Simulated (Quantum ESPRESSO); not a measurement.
A calculation with Quantum ESPRESSO 7.5 of ZrO2 (native input, structure typed inline):

pw.in

```
&CONTROL
  calculation = 'scf'
  prefix = 'pwscf'
  outdir = './tmp'
  pseudo_dir = './pseudo'
  tprnfor = .true.
  tstress = .true.
  disk_io = 'low'
/
&SYSTEM
  ibrav = 0
  nat = 12
  ntyp = 2
  ecutwfc = 55
  ecutrho = 440
  nbnd = 62
  occupations = 'smearing'
  smearing = 'fd'
  degauss = 0.00367493
/
&ELECTRONS
  conv_thr = 2.4d-09
  electron_maxstep = 120
  mixing_beta = 0.5
/
ATOMIC_SPECIES
Zr    91.2240 Zr_pbe_v1.uspp.F.UPF
O     15.9990 O.pbe-n-kjpaw_psl.0.1.UPF
CELL_PARAMETERS angstrom
   5.1487000000    0.0000000000    0.0000000000
   0.0000000000    5.2023000000    0.0000000000
  -0.8477618041    0.0000000000    5.2551587544
ATOMIC_POSITIONS crystal
Zr     0.2762000000    0.4603000000    0.7090000000
Zr     0.7238000000    0.9603000000    0.7910000000
Zr     0.7238000000    0.5397000000    0.2910000000
Zr     0.2762000000    0.0397000000    0.2090000000
O      0.0694000000    0.1685000000    0.8463000000
O      0.9306000000    0.6685000000    0.6537000000
O      0.9306000000    0.8315000000    0.1537000000
O      0.0694000000    0.3315000000    0.3463000000
O      0.4490000000    0.7441000000    0.9792000000
O      0.5510000000    0.2441000000    0.5208000000
O      0.5510000000    0.2559000000    0.0208000000
O      0.4490000000    0.7559000000    0.4792000000
K_POINTS automatic
5 5 5 0 0 0
```

pp_density.in

```
&INPUTPP
  prefix = 'pwscf'
  outdir = './tmp'
  filplot = 'density.dat'
  plot_num = 0
/
&PLOT
  nfile = 1
  filepp(1) = 'density.dat'
  iflag = 3
  output_format = 6
  fileout = 'density.cube'
/
```

The input pp_potential.in:

```
&INPUTPP
  prefix = 'pwscf'
  outdir = './tmp'
  filplot = 'potential.dat'
  plot_num = 11
/
&PLOT
  nfile = 1
  filepp(1) = 'potential.dat'
  iflag = 3
  output_format = 6
  fileout = 'potential.cube'
/
```

Potentials or basis: SSSP 1.3 efficiency PBE.

Command:

```sh
$ OMP_NUM_THREADS=1 mpirun -n 2 pw.x -nk 2 -in pw.in > pw.out
$ OMP_NUM_THREADS=1 mpirun -n 1 pp.x -in pp_density.in > pp_density.out
$ OMP_NUM_THREADS=1 mpirun -n 1 pp.x -in pp_potential.in > pp_potential.out
```

Problem. Write the same calculation in another form: ASE script, structure typed inline.

Solution. As run:

The input run.py:

```python
import numpy as np
from ase.calculators.espresso import Espresso, EspressoProfile
from ase import Atoms

atoms = Atoms(['Zr', 'Zr', 'Zr', 'Zr', 'O', 'O', 'O', 'O', 'O', 'O', 'O', 'O'],
              cell=[[5.1487, 0.0, 0.0], [0.0, 5.2023, 0.0], [-0.8477618041, 0.0, 5.2551587544]],
              scaled_positions=[[0.2762, 0.4603, 0.709], [0.7238, 0.9603, 0.791], [0.7238, 0.5397, 0.291], [0.2762, 0.0397, 0.209], [0.0694, 0.1685, 0.8463], [0.9306, 0.6685, 0.6537], [0.9306, 0.8315, 0.1537], [0.0694, 0.3315, 0.3463], [0.449, 0.7441, 0.9792], [0.551, 0.2441, 0.5208], [0.551, 0.2559, 0.0208], [0.449, 0.7559, 0.4792]],
              pbc=True)

input_data = {
    'control': {'calculation': 'scf', 'prefix': 'pwscf', 'outdir': './tmp', 'tprnfor': True, 'tstress': True, 'disk_io': 'nowf'},
    'system': {'ecutwfc': 55.0, 'ecutrho': 440.0, 'nbnd': 62, 'occupations': 'smearing', 'smearing': 'fd', 'degauss': 0.00367493},
    'electrons': {'conv_thr': 2.4e-09, 'electron_maxstep': 120, 'mixing_beta': 0.5},
}
pseudopotentials = {'Zr': 'Zr_pbe_v1.uspp.F.UPF', 'O': 'O.pbe-n-kjpaw_psl.0.1.UPF'}
profile = EspressoProfile(command='mpirun -n 2 pw.x -nk 2', pseudo_dir='pseudo')
dft = Espresso(profile=profile, input_data=input_data, pseudopotentials=pseudopotentials, kpts=(5, 5, 5), koffset=(0, 0, 0))
atoms.calc = dft

print(f'energy {atoms.get_potential_energy():.8f} eV')
print('forces (eV/A)')
print(np.round(atoms.get_forces(), 6))
print('stress (eV/A^3, Voigt)')
print(np.round(atoms.get_stress(), 8))
print(f'Fermi level {dft.get_fermi_level():.4f} eV')
```

Potentials or basis: SSSP 1.3 efficiency PBE.

Command:

```console
$ OMP_NUM_THREADS=1 python run.py
```

Both were run:

|  | native input, structure typed inline | ASE script, structure typed inline |
| --- | --- | --- |
| Pressure | 4.4 GPa | 4.4 GPa |
| Largest force | 0.140 eV/Å | 0.140 eV/Å |
| Band gap on the k mesh | 3.69 eV, indirect (least direct gap 3.74 eV) | 3.69 eV, indirect (least direct gap 3.74 eV) |

Keys that steer only the numerical path or the files written may differ.

Caveat: an odd mesh through Γ misses points on the zone boundary, where band edges often lie.

Cost: of two timed runs behind this (PBE single point; inputs of 12 atoms), the shorter took 1.9 min of wall time and the longer 3.3 min, on 2 MPI ranks of Arm Neoverse V1 or Intel Xeon 6975P-C (Granite Rapids). The hosts were shared with other jobs, which can slow a run.
